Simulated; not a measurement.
Runs of the program on SnS. Symmetry: F-43m, No. 216, cubic system. The conventional cell has a = 6.530 Å, b = 6.530 Å, c = 6.530 Å, α = 90.00°, β = 90.00°, γ = 90.00°. Sn (site symmetry -43m) is surrounded by 4 S at 2.83 Å. Around S (site symmetry -43m) lie 4 Sn at 2.83 Å. Measurements of this composition are mostly on another form, of space group No. 62.

```csv
task,level,potentials or basis,k mesh,cutoff (eV),smearing,basis error allowed,gap on the mesh (eV),pressure (GPa)
single point,HSE06,all-electron PAW datasets made for the crystal,6 × 6 × 6,270,fermi-dirac 0.05 eV,-,(b),-0.6
single point,PBE,"all-electron LAPW, scalar-relativistic",4 × 4 × 4,191,fermi-dirac 0.03 eV,0.001 eV/atom,0.18,(a)
single point,PBE,all-electron PAW datasets made for the crystal,6 × 6 × 6,240,fermi-dirac 0.05 eV,-,0.32,-0.1
dielectric tensor,PBE,all-electron PAW datasets made for the crystal,7 × 7 × 7,270,fixed,-,0.40,-
single point,PBE0,all-electron PAW datasets made for the crystal,6 × 6 × 6,270,fermi-dirac 0.05 eV,-,1.35,-0.6
phonons,PBE,"all-electron LAPW, scalar-relativistic",7 × 7 × 7,204,fermi-dirac 0.05 eV,0.001 eV/atom,0.40,-
```

Alike in all rows: no spin polarisation; cell as given.

**Question.** Estimate the missing entries.

**Answer.** (a) -0.2; (b) 0.72.

Caveats: spin-orbit coupling is left out, which moves the levels of the heavy elements; an odd mesh through Γ misses points on the zone boundary, where band edges often lie (some runs).

A k mesh can miss the band edges, and the runs leave out spin-orbit coupling on Sn.

The runs don't all hold the same shells in valence.

Cost: 6 timed runs behind this took 3.5 s to 4.1 min of wall time each (median 37 s), on one thread of AMD EPYC 7R43 (Zen 3). Of these: PBE single point (2 runs, 2 atoms), 3.5 to 5.3 s each; PBE phonon run, 35 s; HSE06 single point (2 atoms), 3.4 min; PBE0 single point (2 atoms), 4.1 min. Launch command: `dft run input.yaml --threads 1 --pin off --max-ram 3072MiB --backend cpu --events-out ev --progress --plain --runs-dir out`. This isn't a like-for-like benchmark. The hosts were shared, and the program was a development build.
